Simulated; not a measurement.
**BN: energy along a strain**

BN, F-43m, a = 3.610 Å. The compound has several low-lying forms, and this is one of them. The program: r2SCAN, PAW, 500 eV, Γ-centred 12×12×12 mesh on 2 atoms, Gaussian smearing 0.05 eV; no spin polarisation. Cell vectors (Å): 0.000 1.805 1.805; 1.805 0.000 1.805; 1.805 1.805 0.000. The cell is strained by x per cent times the pattern (0 0 1 0 0 0) in the order xx yy zz yz xz xy (engineering shears), with fractional coordinates held. y is the free energy over the start, V0 = 5.879 Å³/atom.

```tsv
x (%)	y (meV/atom)
-6.00	?
-4.50	31.70
-3.00	13.95
-1.50	3.46
0.00	0.00
1.50	3.34
3.00	13.27
4.50	29.54
5.25	39.99
6.00	51.94
```

Question: Fit y = c2 x² + c3 x³ to the other rows, get the stiffness along the pattern, and predict the missing energy.

Answer: Least squares on the rows shown. y = 1.5127 x² − 0.011733 x³. The clamped-ion stiffness p·C·p = 2 × 15.13 eV × 160.2 / 5.879 Å³ = 824 GPa, which is C33 in these axes (C11 of the cubic crystal). At x = -6.00 the fit asked for gives 56.99 meV/atom. The run gave 56.96 meV/atom, so the fit is 0.03 meV/atom too high, within twice the rms miss on the fitted rows (0.02 meV/atom).

Cost: 10 runs of about 0.3 core-minutes in all, on Intel Xeon 6975P-C (Granite Rapids) (shared hosts).